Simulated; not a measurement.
## RuB₂: how the free axis answers a strain

RuB₂, Pmmn, a = 2.852 Å, b = 4.623 Å, c = 4.023 Å. The structure is a COD entry; whether it is the stable form wasn't checked. The program: PBEsol, PAW, 420 eV, Γ-centred 12×8×10 mesh on 6 atoms, Gaussian smearing 0.10 eV; no spin polarisation. Series: biaxial strain in the a-b plane, c and atoms relaxed; x is the strain in per cent. y is the change of c in per cent of 4.023 Å.

| x (%) | y (%) |
| --- | --- |
| -4.5 | ? |
| -3.0 | 1.24 |
| -1.5 | 0.61 |
| 0.0 | 0.00 |
| 1.5 | -0.61 |
| 3.0 | -1.20 |
| 4.5 | -1.83 |

Problem. Fit y = c1 x + c2 x² to the other rows, say what c1 measures, and predict the missing y.

Solution. Least squares on the rows shown. y = −0.4086 x + 0.0009280 x². With no stress along c, c1 = −(C13 + C23)/C33 = -0.409. At x = -4.5 the fit asked for gives 1.86 %. The run gave 1.89 %, so the fit is 0.03 % too low, a small miss on the scale of the series.

Run times: 7 of the runs behind this (inputs of 6 atoms) needed 8.7 to 92 s of wall time each (median 66 s), on one thread of Intel Xeon Platinum 8488C (Sapphire Rapids). The hosts were shared, and the program was a development build.
